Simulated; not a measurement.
# ZnNi (Pm-3m): electric field gradients with BLYP+D4

Aim: the electric field gradients of ZnNi with BLYP+D4.

Everything below comes from runs of the program. Logs are shortened: lines on timing, memory, paths and dates and some standing lists are left out, and cuts for length are marked.

## Step 1: The cell of the first run

The structure is cubic, space group Pm-3m (No. 221). The conventional cell has a = 3.047 Å, b = 3.047 Å, c = 3.047 Å, α = 90.00°, β = 90.00°, γ = 90.00°. Zn (site symmetry m-3m) is surrounded by 8 Ni at 2.64 Å. Ni (site symmetry m-3m) has 8 Zn at 2.64 Å as nearest neighbours.

## Step 2: Electric field gradients, BLYP+D4, collinear spin, ferromagnetic start (volume scaled by 1.15)

The input, input.yaml:

```yaml
crystal:
  lattice: { a: 3.04699553, b: 3.04699553, c: 3.04699553, alpha: 90.0, beta: 90.0, gamma: 90.0 }
  space_group: 221
  setting: { hermann_mauguin: Pm-3m }
  reduce_to_primitive: true
  atoms:
    - { symbol: Zn, position: [0.5, 0.5, 0.5] }
    - { symbol: Ni, position: [0.0, 0.0, 0.0], spin: 1.0 }
kpoints:
  mp_grid: { grid: [9, 9, 9] }
scf:
  occupations: { method: fermi_dirac, width: 0.1 }
hamiltonian:
  xc: blyp
  dispersion: d4
  pseudopotentials: { kind: all_electron, datasets: crystal }
magnetization:
  spin_polarized: true
output:
  forces: true
  stress: true
  eigenvalues: true
  efg: {}
```

Potentials or basis: all-electron PAW datasets made for the crystal.

The run is started by

```bash
> dft run input.yaml --threads 2 --pin off --max-ram 6144MiB --backend cpu --events-out ev --progress --plain --runs-dir out
```

What it wrote:

```text
Warning: RAYON_NUM_THREADS=2 ignored (pool sized by the plan → 2); use --threads N
crystal.space_group: 221 is read as Pm-3m: the typed cell holds Zn1Ni1 (Zn 1b, Ni 1a). Least distances (Å): Zn–Zn 3.047, Zn–Ni 2.639, Ni–Ni 3.047
crystal.space_group generates its sites in this order, which a site index counts, at these fractional coordinates of the primitive cell where crystal.reduce_to_primitive is true, and else of the cell that is read (crystal.supercell repeats the list replica by replica, and crystal.defects acts on that): 0: Zn [0.500000, 0.500000, 0.500000]; 1: Ni [0.000000, 0.000000, 0.000000];
hamiltonian.pseudopotentials.datasets: crystal makes datasets for this crystal and solves the spheres of its atoms anew in each pass: cutoff 280.0 eV, the density's 1120.0 eV; for an error of 0.50 meV an atom under PBE, 1.0 meV for the cell; an energy difference from a run of another recipe may be off by several times the error for the cell, under r2SCAN by more, where some 0.1 meV an atom stays at smaller errors; Ni in spheres of 1.318 Å, 18 of its electrons in bands; Zn in spheres of 1.318 Å, 12 of its electrons in bands
Engine: dft, x86_64-unknown-linux-gnu
Pseudopotentials: kind: all_electron
Pseudopotential: Zn, paw, valence charge 12, recommended cutoff 280 eV (normal), crystal/all_electron/pbe/scalar/gaussian/Zn, Koelling and Harmon's equation, gaussian nucleus
Pseudopotential: Ni, paw, valence charge 18, recommended cutoff 280 eV (normal), crystal/all_electron/pbe/scalar/gaussian/Ni, Koelling and Harmon's equation, gaussian nucleus
Functional definition: BLYP
  parameter beta = 0.0042
  parameter a = 0.04918
  parameter b = 0.132
  parameter c = 0.2533
  parameter d = 0.349
  exchange = b88_x(beta = beta)
  correlation = lyp_c(a = a, b = b, c = c, d = d)
a search for the magnetic state begins, with frozen cores and fixed partial waves. It gives no result and prints no iterations
the search for the magnetic state of this step took 12 SCF iterations with frozen cores. It stayed in its first state, in which the spheres begin
Crystal: 2 atoms, lattice volume = 28.289 Å³
Basis set: ecut = 280 eV, 305 PW (Γ), exchange–correlation on 36×36×36 points (8 copies of the dense FFT grid, shifted against one another)
Bands: 20, of which v1, the nominal top of the filled ones, is band 15 counted from 1 (14 counted from 0)
Symmetry: 48 space group operations
Space group: Pm-3m (ITA 221), of the structure as read, at distance tolerance 3.0e-5 Å
Magnetic group: BNS 221.92 (UNI 1594), of the structure as read, at distance tolerance 3.0e-5 Å
k-points: 35 of 729
Non-local potential: Zn, projectors of the file, l = 0: 1, l = 1: 1, l = 2: 2
Non-local potential: Ni, projectors of the file, l = 0: 3, l = 1: 3, l = 2: 2
PAW form: soft (Blöchl's): semilocal exchange-correlation on the pseudo side does not see the compensation charge
PAW one-centre angular grid: Zn, 590 points (default); XC on its mesh's 1911 points in the sphere
PAW one-centre angular grid: Ni, 590 points (default); XC on its mesh's 1919 points in the sphere
Initial density: read from a saved state, or passed on in memory by an earlier SCF of this step, an earlier step, the calling program or the single point that the run made first
Starting moments: Σ|m| = 1 μB on 1 of 2 sites; this step starts from the density that it was given
Initial wavefunctions: pseudopotential atomic-orbital guess
Functional: x = b88, c = lyp
iter 1 solved again at ethr=1.82e-5 eV; its pass at ethr=1.00e-1 eV (dr2=5.46e-3 eV) is discarded
SCF iter   1: F=—  HF=-90275.578402 eV  |F-HF|=—  |Δ(HF+E_count)|=         —  Δρ=3.69e-3 (↑3.69e-3 ↓3.69e-3)  dr2=5.77e-3  dr2_m=2.45e-12  M=-0.000 μB ∫|m|=0.000 μB  β_m=0.30  ethr=1.82e-5  ⟨swp⟩=4.5  Hψ=9194  notcnv=0
preconditioner: auto → none  [metal: Δε(μ)=0.079 eV  Ē_g=11.368 eV  σ=0.100 eV  W_gap=0.19  n_scr=6 (ndim 8)  ℏωp=32.7 eV  f_vac=0.000  D(μ)=1.29/eV (n_scr^D=6)]
[... 13 lines left out ...]
SCF converged after 9 iterations
Magnetization: -0.0000 μB (15.0000 up, 15.0000 down)
Absolute magnetization: 0.0000 μB (∫|ρ↑−ρ↓|)
Spin contamination: 0.0533 ħ² per cell (⟨S²⟩ above its minimum at these occupations)
Per-site moments (μB) at R_I (Å): [(4.121108042564171e-8, 1.088494907856522), (-1.4598429026687215e-6, 1.088494907856522)]
Free energy (F): -90275.577484 eV
Harris-Foulkes:  -90275.577484 eV  (|F-HF|=5.57e-8)
Internal energy: -90275.536149 eV  (E = F + TS)
E sigma→0 (E₀):  -90275.556817 eV
Entropy (-TS):   -0.041335 eV (-20.668 meV/atom)
Past the cutoff: the bands carry plane waves up to 1.75 times it, of which those up to 1.5 times it add -0.000514 eV an atom, each by itself; the spheres take 0.000499 eV an atom off the energy for waves past 1.75 times it
By the cutoff:   a pressure is off by up to 0.011 GPa (1.2 times the spheres' own share and the shells' term, over an atom's volume, and 0.004 GPa: a bound that held against runs at twice the plane waves)
Past the cutoffs: a stress includes 0.0044 GPa for waves and charges beyond them, in addition to the slope of what the spheres take
In the spheres:  the bands' charges fall short by 8.9e-7 e at most (sound up to 1e-3)
Fermi energy:    14.261913 eV
--- Per-component energies (eV) ---
  E_band       = -248.346358
  E_kinetic    = 160.557140
  E_local      = -2649.401678  (includes V_loc(G=0)·N_el)
  E_nonlocal   = -1392.740917
  E_hartree    = 1402.409590
  E_xc         = -58.040991
  E_vxc        = -73.687959  (∫ρ·V_xc dr)
  E_paw        = -93291.915044  (= ΣΔE_a)
  E_vpaw       = -8609.117714  (= ΣTr[D̂ρ^β])
  E_ewald      = -3956.225837
  E_disp       = -1.392586  (pairwise vdW)
  E_smearing   = -0.041335  (= −TS)
  E_closure    = 9511.214174  (closes the sum)
  Σ components = -90275.577484   (vs F -90275.577484, Δ=0.00e0)
  The terms above E_closure are by the made datasets' own strengths, without shells solved beside the bands.
--- Forces (eV/Å), atoms counted from 1 ---
  atom   1  Zn    -0.00000000     0.00000000     0.00000000
  atom   2  Ni     0.00000000    -0.00000000    -0.00000000
  max |Σ_I F_I| component: 3.12e-30 eV/Å
--- Stress (GPa, compression-positive) ---
      -15.347877      -0.000000      -0.000000
       -0.000000     -15.347877       0.000000
       -0.000000       0.000000     -15.347877
  P = ⅓ Tr σ = -15.3479 GPa (-153.479 kbar)
--- PAW observables at the nuclei: V_zz in 10²¹ V/m², potentials from the cell's mean, atoms counted from 1 ---
  atom   1  Zn V_zz =    +0.000000   η = 0.0000   by run symmetry: forbidden
            electrostatic potential = -3947.728314 V   contact ρ = 166732.055511 e/Å³   contact ρ_s (e/Å³): all electrons +0.000001, valence +0.000001
  atom   2  Ni V_zz =    +0.000000   η = 0.0000   by run symmetry: forbidden
            electrostatic potential = -3572.720175 V   contact ρ = 130500.958227 e/Å³   contact ρ_s (e/Å³): all electrons -0.000003, valence -0.000010
--- Band table (eV; the first three rows and the last of 70) ---
  k-point 0 ↑: bands = ["-88.1602", "-48.6672", "-48.6672", "-48.6672", "5.3732", "6.9997", "6.9997", "7.5187", "7.5187", "7.5187", "12.5025", "12.5025", "13.4747", "13.4747", "13.4747", "20.7728", "20.7728", "20.7728"]
  k-point 1 ↑: bands = ["-88.1601", "-48.6684", "-48.6671", "-48.6671", "5.5807", "7.0153", "7.0396", "7.5022", "7.5022", "7.5246", "12.5004", "12.5117", "13.3962", "13.3962", "13.4699", "19.1499", "21.0951", "21.0951"]
  k-point 2 ↑: bands = ["-88.1599", "-48.6717", "-48.6669", "-48.6669", "6.1723", "7.0552", "7.1700", "7.4609", "7.4609", "7.5399", "12.4551", "12.4949", "13.2124", "13.2124", "13.4577", "16.6588", "22.0062", "22.0062"]
  k-point 34 ↓: bands = ["-88.1585", "-48.6759", "-48.6759", "-48.6759", "7.0746", "7.0932", "7.0932", "7.7161", "7.7161", "11.5863", "11.7967", "11.7967", "13.7143", "13.7143", "16.8393", "18.0205", "18.6331", "18.6331"]
```

Wall time 6 s (2 threads of Intel Xeon 6975P-C (Granite Rapids), shared host); peak memory 0.71 GiB.

Results:

```yaml
Free_energy: -90275.5775 eV
Pressure: -15.3 GPa
Band_gap_on_the_k_mesh: none (metal or under the smearing width)
Net_moment: 0.00 μB per cell
Absolute_moment: 0.00 μB per cell
```

Levels at points of the mesh, in eV from the Fermi level:
Spin up:
```tsv
k point	band 12	band 13	band 14	band 15	band 16	band 17	band 18
(0.00, 0.00, 0.00)	-1.76	-0.79	-0.79	-0.79	6.51	6.51	6.51
```
Spin down:
```tsv
k point	band 12	band 13	band 14	band 15	band 16	band 17	band 18
(0.00, 0.00, 0.00)	-1.76	-0.79	-0.79	-0.79	6.51	6.51	6.51
```

Caveat: pairwise dispersion overbinds metals, which lowers pressure and volume; the starting moments weren't kept.
